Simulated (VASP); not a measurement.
# MgO2 (R-3m) in VASP: a series of runs

Runs on MgO2. Level: r2SCAN. Tasks: single point.

All numbers are computed with VASP 6.6.1; they aren't measurements. Logs are shortened: lines on timing, memory, paths and dates and some standing lists are left out, and cuts for length are marked.

**1. Starting point**

Symmetry: R-3m, No. 166, trigonal system. The conventional cell has a = 3.210 Å, b = 3.210 Å, c = 10.482 Å, α = 90.00°, β = 90.00°, γ = 120.00°. Mg (site symmetry -3m) has 6 O at 2.11 Å as nearest neighbours. Around O (site symmetry 3m) lie 1 O at 1.49 Å.

The cell comes from a database or a generator and needn't be the stable form of this composition.

**2. Single point, r2SCAN**

INCAR reads:

```
SYSTEM = MgO2
PREC = Accurate
ENCUT = 400
EDIFF = 1E-6
ISMEAR = 0
SIGMA = 0.05
LREAL = .FALSE.
LASPH = .TRUE.
NELM = 100
ALGO = Normal
ISIF = 2
LWAVE = .FALSE.
LCHARG = .FALSE.
METAGGA = R2SCAN
LMIXTAU = .TRUE.
NBANDS = 14
ADDGRID = .FALSE.
```

KPOINTS reads:

```
Automatic mesh
0
G
  6 6 6
  0 0 0
```

POSCAR reads:

```
MgO2
1.0
    1.6047610160      0.9265092046      3.4939788749
   -1.6047610160      0.9265092046      3.4939788749
    0.0000000000     -1.8530184092      3.4939788749
Mg O
1 2
Direct
   -0.0073000000      0.0008120000      0.0133860000
    0.5677670000      0.5546040000      0.5878110000
    0.4081100000      0.4159990000      0.4336070000
```

Potentials or basis: VASP PAW PBE potentials, release 64 (Mg, O).

Started as:

```bash
> cat potpaw_PBE.64/Mg/POTCAR potpaw_PBE.64/O/POTCAR > POTCAR
> mpirun -np 1 vasp_std > vasp.out
```

OUTCAR:

```text
SYSTEM = MgO2
   PREC = Accurate
   ENCUT = 400
   EDIFF = 1E-6
   ISMEAR = 0
   LREAL = .FALSE.
   LASPH = .TRUE.
   NELM = 100
   ISIF = 2
   METAGGA = R2SCAN

 Found    112 irreducible k-points:

 Following reciprocal coordinates:
            Coordinates               Weight
  0.000000  0.000000  0.000000      1.000000
  0.166667 -0.000000  0.000000      2.000000
 -0.000000  0.166667  0.000000      2.000000
  0.000000  0.000000  0.166667      2.000000
  0.333333 -0.000000  0.000000      2.000000
 -0.000000  0.333333  0.000000      2.000000
   k-points           NKPTS =    112   k-points in BZ     NKDIM =    112   number of bands    NBANDS=     14
   number of dos      NEDOS =    301   number of ions     NIONS =      3
   total plane-waves  NPLWV =  21952
   dimension x,y,z NGX =    28 NGY =   28 NGZ =   28
   dimension x,y,z NGXF=    56 NGYF=   56 NGZF=   56
   ions per type =               1   2
   NGX,Y,Z   is equivalent  to a cutoff of  11.77, 11.77, 11.77 a.u.
   NGXF,Y,Z  is equivalent  to a cutoff of  23.54, 23.54, 23.54 a.u.
 SYSTEM =  MgO2
   PREC   = accura    normal or accurate (medium, high low for compatibility)
   ISTART =      0    job   : 0-new  1-cont  2-samecut
   ICHARG =      2    charge: 1-file 2-atom 10-const
   ISPIN  =      1    spin polarized calculation?
   LNONCOLLINEAR =      F non collinear calculations
   LSORBIT =      F    spin-orbit coupling
   LASPH  =      T    aspherical Exc in radial PAW
   ENCUT  =  400.0 eV  29.40 Ry    5.42 a.u.   6.45  6.45  6.45*2*pi/ulx,y,z
   NELM   =    100;   NELMIN=  2; NELMDL= -5     # of ELM steps
   EDIFF  = 0.1E-05   stopping-criterion for ELM
   LREAL  =      F    real-space projection
   EDIFFG = 0.1E-04   stopping-criterion for IOM
   NSW    =      0    number of steps for IOM
   IBRION =     -1    ionic relax: 0-MD 1-quasi-New 2-CG
   NFREE  =      0    steps in history (QN), initial steepest desc. (CG)
   ISIF   =      2    stress and relaxation
   ISYM   =      2    0-nonsym 1-usesym 2-fastsym
   POTIM  = 0.5000    time-step for ionic-motion
   TEBEG  =    0.0;   TEEND  =   0.0 temperature during run
   PSTRESS=    0.0 pullay stress
   NELECT =      14.0000    total number of electrons
   NUPDOWN=      -1.0000    fix difference up-down
   EMIN   =  10.00;   EMAX   =-10.00  energy-range for DOS
   EFERMI =   0.00;   METHOD = LEGACY
   ISMEAR =     0;   SIGMA  =   0.05  broadening in eV -4-tet -1-fermi 0-gaus
   EFERMI_NEDOS =   21; number of points for ismear=-14 and -15
   IALGO  =     38    algorithm
   IMIX   =      4    mixing-type and parameters
     AMIX     =   0.40;   BMIX     =  1.00
     AMIX_MAG =   1.60;   BMIX_MAG =  1.00
  volume/ion in A,a.u.               =      10.39        70.11
  Fermi-wavevector in a.u.,A,eV,Ry     =   1.253739  2.369222 21.386457  1.571860
  Thomas-Fermi vector in A             =   2.387577
   LORBIT       =      0    0 simple, 1 ext, 2 COOP (PROOUT), +10 PAW based schemes
   METAGGA = R2SCAN    functional components
   LHFCALC =     F    Hartree Fock is set to
   AEXX    =    0.0000 exact exchange contribution
   IVDW    =     0    specifies the selected vdW correction
   LEPSILON=     F    determine dielectric tensor
   LRPA    =     F    only Hartree local field effects (RPA)
 non-spin polarized calculation
 Gauss-broadening in eV      SIGMA  =   0.05
  energy-cutoff  :      400.00
  volume of cell :       31.17
 maximum number of plane-waves:       578
 NGX is ok and might be reduce to    28
   NGX = 13   NGY = 13   NGZ = 13

 number of electron      14.0000001 magnetization

 Free energy of the ion-electron system (eV)
  ---------------------------------------------------
  ext. energy  EPLUGINS =         0.00000000
  ---------------------------------------------------
  free energy    TOTEN  =       -21.47629693 eV

  energy without entropy =      -21.47629693  energy(sigma->0) =      -21.47629693

 E-fermi :   2.1812     XC(G=0): -10.7687

 val. band max:        1.8817080000   @ k =   0.5000   0.5000   0.5000
 cond. band min:       4.0908125967   @ k =   0.5000   0.5000   0.5000
 fundamental gap:      2.2091045967
 Fermi energy:         2.1811711825

 k-point     1 :       0.0000    0.0000    0.0000
  band No.  band energies     occupation
      1     -19.4782      2.00000
      2     -13.6704      2.00000
      3      -5.0033      2.00000
      4      -0.9641      2.00000
      5      -0.9207      2.00000
      6       0.9292      2.00000
      7       0.9481      2.00000
      8       6.4254      0.00000
      9       7.5314      0.00000
     10      15.2135      0.00000
     11      18.0157      0.00000
     12      18.1956      0.00000
     13      18.2405      0.00000
     14      19.9001      0.00000

 k-point     2 :       0.1667   -0.0000    0.0000
  band No.  band energies     occupation
      1     -19.3431      2.00000
      2     -13.7563      2.00000
      3      -4.8199      2.00000
      4      -1.6652      2.00000
      5      -1.0449      2.00000
      6       0.8029      2.00000
      7       0.8322      2.00000
      8       6.3083      0.00000
      9       8.6210      0.00000
     10      15.4787      0.00000
     11      16.1537      0.00000
     12      18.4167      0.00000
     13      18.7756      0.00000
     14      18.8836      0.00000
[... 37 lines left out ...]
      1     -19.0487      2.00000
      2     -13.9398      2.00000
      3      -4.4305      2.00000
      4      -2.9493      2.00000
      5      -1.1957      2.00000
      6       0.5942      2.00000
      7       0.7261      2.00000
      8       6.0013      0.00000
      9      10.6445      0.00000
     10      14.2301      0.00000
     11      15.7360      0.00000
     12      17.7716      0.00000
     13      18.6130      0.00000
     14      20.6690      0.00000

 k-point     6 :      -0.0000    0.3333    0.0000
  band No.  band energies     occupation
      1     -19.0609      2.00000
      2     -13.8938      2.00000
      3      -4.5059      2.00000
      4      -3.0431      2.00000
      5      -1.1692      2.00000
      6       0.5988      2.00000
      7       0.7996      2.00000
      8       6.1055      0.00000
      9      10.6715      0.00000
     10      14.1932      0.00000
     11      15.7816      0.00000
     12      17.8755      0.00000
     13      18.3329      0.00000
     14      20.7519      0.00000

 [... further k-points ...]

------------------------ aborting loop because EDIFF is reached ----------------------------------------

  FORCE on cell =-STRESS in cart. coord.  units (eV):
  Direction    XX          YY          ZZ          XY          YZ          ZX
  --------------------------------------------------------------------------------------
  -------------------------------------------------------------------------------------
  Total       -1.8198183     -1.8388254     -4.0192804     -0.1117326      0.0000536      0.0408164
  in kB      -93.5420729    -94.5190732   -206.5985431     -5.7432656      0.0027557      2.0980417
  external PRESSURE =    -131.5532297 kB  Pullay stress =       0.0000000 kB

 VOLUME and BASIS-vectors are now :
 -----------------------------------------------------------------------------
  energy-cutoff  :      400.00
  volume of cell :       31.17
      direct lattice vectors                 reciprocal lattice vectors
     1.604761016  0.926509205  3.493978875     0.311572873  0.179886682  0.095402218
    -1.604761016  0.926509205  3.493978875    -0.311572873  0.179886682  0.095402218
     0.000000000 -1.853018409  3.493978875     0.000000000 -0.359773364  0.095402218

 POSITION                                       TOTAL-FORCE (eV/Angst)
 -----------------------------------------------------------------------------------
      1.59174      0.89569      3.51808         0.125071     -0.120039     -0.512010
      0.02112     -0.04934      5.97534        -0.178966      0.084489     -1.555879
     -0.01266     -0.03994      4.39443         0.053894      0.035550      2.067889
 -----------------------------------------------------------------------------------
    total drift:                               -0.002427      0.003407      0.002862

  FREE ENERGIE OF THE ION-ELECTRON SYSTEM (eV)
  ---------------------------------------------------
  free  energy   TOTEN  =       -21.4762969303 eV

  energy  without entropy=      -21.4762969303  energy(sigma->0) =      -21.47629693
```

stdout:

```text
POSCAR found type information on POSCAR MgO
 POSCAR found :  2 types and       3 ions
 scaLAPACK will be used
 -----------------------------------------------------------------------------
|                                                                             |
|                                                                             |
|     You enforced a specific xc type in the INCAR file but a different       |
|     I HOPE YOU KNOW WHAT YOU ARE DOING!                                     |
|                                                                             |
 -----------------------------------------------------------------------------

 LDA part: xc-table for (None), standard interpolation
 POSCAR, INCAR and KPOINTS ok, starting setup
 FFT: planning ... GRIDC
 FFT: planning ... GRID_SOFT
 FFT: planning ... GRID
 WAVECAR not read
 entering main loop
```

It took 1.8 min on 1 thread of Intel Xeon 6975P-C (Granite Rapids), shared host; peak memory 0.18 GiB.

The run converged, but some of its settings lie outside the range that counts as converged, so its numbers aren't taken as properties of the crystal.

What came out:

* Free energy: -21.4763 eV
* Largest force: 2.069 eV/Å
* Band gap on the k mesh: 2.21 eV, direct

Caveat: the cutoff is under 1.25 times the usual one of these potentials, so pressure, stress and relaxed cells hold a basis-set (Pulay) error; the PAW data sets were made with another functional, which shifts forces and pressure a little.

**3. Single point, r2SCAN**

INCAR: that of step 2 with these lines changed.

```diff
@@ -2,3 +2,3 @@
 PREC = Accurate
-ENCUT = 400
+ENCUT = 900
 EDIFF = 1E-6
```

KPOINTS reads:

```
Automatic mesh
0
G
  4 4 4
  0 0 0
```

POSCAR reads:

```
MgO2
1.0
    1.6047610160      0.9265092046      3.4939788749
   -1.6047610160      0.9265092046      3.4939788749
    0.0000000000     -1.8530184092      3.4939788749
Mg O
1 2
Direct
    0.0000000000      0.0000000000      0.0000000000
    0.5712140000      0.5712140000      0.5712140000
    0.4287860000      0.4287860000      0.4287860000
```

Potentials or basis: VASP PAW PBE potentials, release 64 (Mg, O).

Started as:

```bash
> cat potpaw_PBE.64/Mg/POTCAR potpaw_PBE.64/O/POTCAR > POTCAR
> mpirun -np 1 vasp_std > vasp.out
```

Wall time 40 s (1 thread of Intel Xeon 6975P-C (Granite Rapids), shared host); peak memory 0.26 GiB.

These settings aren't checked as converged: the numbers below hold their error.

What came out:

* Free energy: -21.5590 eV
* Pressure: -5.6 GPa
* Largest force: 0.014 eV/Å
* Band gap on the k mesh: 2.92 eV, direct

Caveat: the k mesh is coarse (spacing up to 0.58 Å⁻¹), so the values aren't converged; the PAW data sets were made with another functional, which shifts forces and pressure a little.

**4. Single point, r2SCAN**

INCAR is that of step 3.

KPOINTS is that of step 3.

POSCAR reads:

```
MgO2
1.0
    1.6047610160      0.9265092046      3.4939788749
   -1.6047610160      0.9265092046      3.4939788749
    0.0000000000     -1.8530184092      3.4939788749
Mg O
1 2
Direct
   -0.0073000000      0.0008120000      0.0133860000
    0.5677670000      0.5546040000      0.5878110000
    0.4081100000      0.4159990000      0.4336070000
```

Started as:

```bash
> cat potpaw_PBE.64/Mg/POTCAR potpaw_PBE.64/O/POTCAR > POTCAR
> mpirun -np 1 vasp_std > vasp.out
```

Run time: 95 s. Hardware: 1 thread of Intel Xeon 6975P-C (Granite Rapids), shared host; peak memory 0.27 GiB.

These settings aren't checked as converged: the numbers below hold their error.

What came out:

```yaml
Free_energy: -21.4497 eV
Pressure: -6.6 GPa
Largest_force: 2.059 eV/Å
Band_gap_on_the_k_mesh: 2.22 eV, direct
```

Caveat: the k mesh is coarse (spacing up to 0.58 Å⁻¹), so the values aren't converged; the PAW data sets were made with another functional, which shifts forces and pressure a little.

**5. Single point, r2SCAN**

INCAR: that of step 4 with these lines changed.

```diff
@@ -2,3 +2,3 @@
 PREC = Accurate
-ENCUT = 900
+ENCUT = 460
 EDIFF = 1E-6
```

KPOINTS reads:

```
Automatic mesh
0
G
  6 6 6
  0 0 0
```

POSCAR reads:

```
MgO2
1.0
    1.6047610160      0.9265092046      3.4939788749
   -1.6047610160      0.9265092046      3.4939788749
    0.0000000000     -1.8530184092      3.4939788749
Mg O
1 2
Direct
    0.0000000000      0.0000000000      0.0000000000
    0.5712140000      0.5712140000      0.5712140000
    0.4287860000      0.4287860000      0.4287860000
```

Started as:

```bash
> cat potpaw_PBE.64/Mg/POTCAR potpaw_PBE.64/O/POTCAR > POTCAR
> mpirun -np 1 vasp_std > vasp.out
```

It took 34 s on 1 thread of Intel Xeon 6975P-C (Granite Rapids), shared host; peak memory 0.16 GiB.

These settings aren't checked as converged: the numbers below hold their error.

What came out:

```yaml
Free_energy: -21.5547 eV
Pressure: -6.7 GPa
Largest_force: 0.049 eV/Å
Band_gap_on_the_k_mesh: 2.92 eV, direct
```

Caveat: the cutoff is under 1.25 times the usual one of these potentials, so pressure, stress and relaxed cells hold a basis-set (Pulay) error; the PAW data sets were made with another functional, which shifts forces and pressure a little.

**6. Single point, r2SCAN**

INCAR is that of step 5.

KPOINTS is that of step 5.

POSCAR reads:

```
MgO2
1.0
    1.6047610160      0.9265092046      3.4939788749
   -1.6047610160      0.9265092046      3.4939788749
    0.0000000000     -1.8530184092      3.4939788749
Mg O
1 2
Direct
   -0.0073000000      0.0008120000      0.0133860000
    0.5677670000      0.5546040000      0.5878110000
    0.4081100000      0.4159990000      0.4336070000
```

Potentials or basis: VASP PAW PBE potentials, release 64 (Mg, O).

Started as:

```bash
> cat potpaw_PBE.64/Mg/POTCAR potpaw_PBE.64/O/POTCAR > POTCAR
> mpirun -np 1 vasp_std > vasp.out
```

OUTCAR:

```text
SYSTEM = MgO2
   PREC = Accurate
   ENCUT = 460
   EDIFF = 1E-6
   ISMEAR = 0
   LREAL = .FALSE.
   LASPH = .TRUE.
   NELM = 100
   ISIF = 2
   METAGGA = R2SCAN

 Found    112 irreducible k-points:

 Following reciprocal coordinates:
            Coordinates               Weight
  0.000000  0.000000  0.000000      1.000000
  0.166667 -0.000000  0.000000      2.000000
 -0.000000  0.166667  0.000000      2.000000
  0.000000  0.000000  0.166667      2.000000
  0.333333 -0.000000  0.000000      2.000000
 -0.000000  0.333333  0.000000      2.000000
[... 182 lines left out ...]
  --------------------------------------------------------------------------------------
  -------------------------------------------------------------------------------------
  Total       -0.7028255     -0.7212097     -3.0923892     -0.1105208      0.0012850      0.0361760
  in kB      -36.1265503    -37.0715326   -158.9546013     -5.6809761      0.0660489      1.8595159
  external PRESSURE =     -77.3842281 kB  Pullay stress =       0.0000000 kB

 VOLUME and BASIS-vectors are now :
 -----------------------------------------------------------------------------
  energy-cutoff  :      460.00
  volume of cell :       31.17
      direct lattice vectors                 reciprocal lattice vectors
     1.604761016  0.926509205  3.493978875     0.311572873  0.179886682  0.095402218
    -1.604761016  0.926509205  3.493978875    -0.311572873  0.179886682  0.095402218
     0.000000000 -1.853018409  3.493978875     0.000000000 -0.359773364  0.095402218

 POSITION                                       TOTAL-FORCE (eV/Angst)
 -----------------------------------------------------------------------------------
      1.59174      0.89569      3.51808         0.124888     -0.119618     -0.510675
      0.02112     -0.04934      5.97534        -0.178196      0.083947     -1.521938
     -0.01266     -0.03994      4.39443         0.053307      0.035671      2.032612
 -----------------------------------------------------------------------------------
    total drift:                               -0.001754      0.003680      0.003619

  FREE ENERGIE OF THE ION-ELECTRON SYSTEM (eV)
  ---------------------------------------------------
  free  energy   TOTEN  =       -21.4480221574 eV

  energy  without entropy=      -21.4480221574  energy(sigma->0) =      -21.44802216
```

OSZICAR:

```text
N       E                     dE             d eps       ncg     rms          rms(c)
DAV:   1     0.322617518933E+02    0.32262E+02   -0.72756E+03  3512   0.844E+02
DAV:   2    -0.252101090284E+02   -0.57472E+02   -0.53494E+02  4136   0.190E+02
DAV:   3    -0.272424382764E+02   -0.20323E+01   -0.20268E+01  3670   0.338E+01
DAV:   4    -0.272502799096E+02   -0.78416E-02   -0.78414E-02  3802   0.241E+00
DAV:   5    -0.272503187042E+02   -0.38795E-04   -0.38794E-04  3718   0.162E-01    0.785E+00
DAV:   6    -0.215564245858E+02    0.56939E+01   -0.73996E-01  3154   0.741E+00    0.392E+00
DAV:   7    -0.219775820550E+02   -0.42116E+00   -0.99077E-01  3256   0.984E+00    0.160E+00
DAV:   8    -0.230443393479E+02   -0.10668E+01   -0.35888E-01  3166   0.643E+00    0.752E-01
DAV:   9    -0.208282724243E+02    0.22161E+01   -0.42029E-01  3208   0.490E+00    0.948E-01
DAV:  10    -0.213823874728E+02   -0.55412E+00   -0.22121E-01  3142   0.383E+00    0.149E-01
DAV:  11    -0.214329222750E+02   -0.50535E-01   -0.10090E-02  3382   0.961E-01    0.528E-02
DAV:  12    -0.214456909432E+02   -0.12769E-01   -0.32399E-03  3256   0.585E-01    0.259E-02
DAV:  13    -0.214479686574E+02   -0.22777E-02   -0.59358E-04  3316   0.272E-01    0.130E-02
DAV:  14    -0.214479332425E+02    0.35415E-04   -0.11612E-04  3856   0.113E-01    0.441E-03
DAV:  15    -0.214479851472E+02   -0.51905E-04   -0.26771E-05  3316   0.557E-02    0.818E-03
DAV:  16    -0.214480179245E+02   -0.32777E-04   -0.62942E-06  3292   0.246E-02    0.471E-03
DAV:  17    -0.214480214236E+02   -0.34991E-05   -0.32445E-06  3466   0.167E-02    0.905E-04
DAV:  18    -0.214480221574E+02   -0.73386E-06   -0.28087E-07  2384   0.611E-03
   1 F= -.21448022E+02 E0= -.21448022E+02  d E =-.162360E-18
```

stdout:

```text
POSCAR found type information on POSCAR MgO
 POSCAR found :  2 types and       3 ions
 scaLAPACK will be used
 -----------------------------------------------------------------------------
|                                                                             |
|                                                                             |
|     You enforced a specific xc type in the INCAR file but a different       |
|     I HOPE YOU KNOW WHAT YOU ARE DOING!                                     |
|                                                                             |
 -----------------------------------------------------------------------------

 LDA part: xc-table for (None), standard interpolation
 POSCAR, INCAR and KPOINTS ok, starting setup
 FFT: planning ... GRIDC
 FFT: planning ... GRID_SOFT
 FFT: planning ... GRID
 WAVECAR not read
 entering main loop
```

It took 1.8 min on 1 thread of Intel Xeon 6975P-C (Granite Rapids), shared host; peak memory 0.18 GiB.

These settings aren't checked as converged: the numbers below hold their error.

What came out:

* Free energy: -21.4480 eV
* Pressure: -7.7 GPa
* Largest force: 2.034 eV/Å
* Band gap on the k mesh: 2.22 eV, direct

Caveat: the cutoff is under 1.25 times the usual one of these potentials, so pressure, stress and relaxed cells hold a basis-set (Pulay) error; the PAW data sets were made with another functional, which shifts forces and pressure a little.
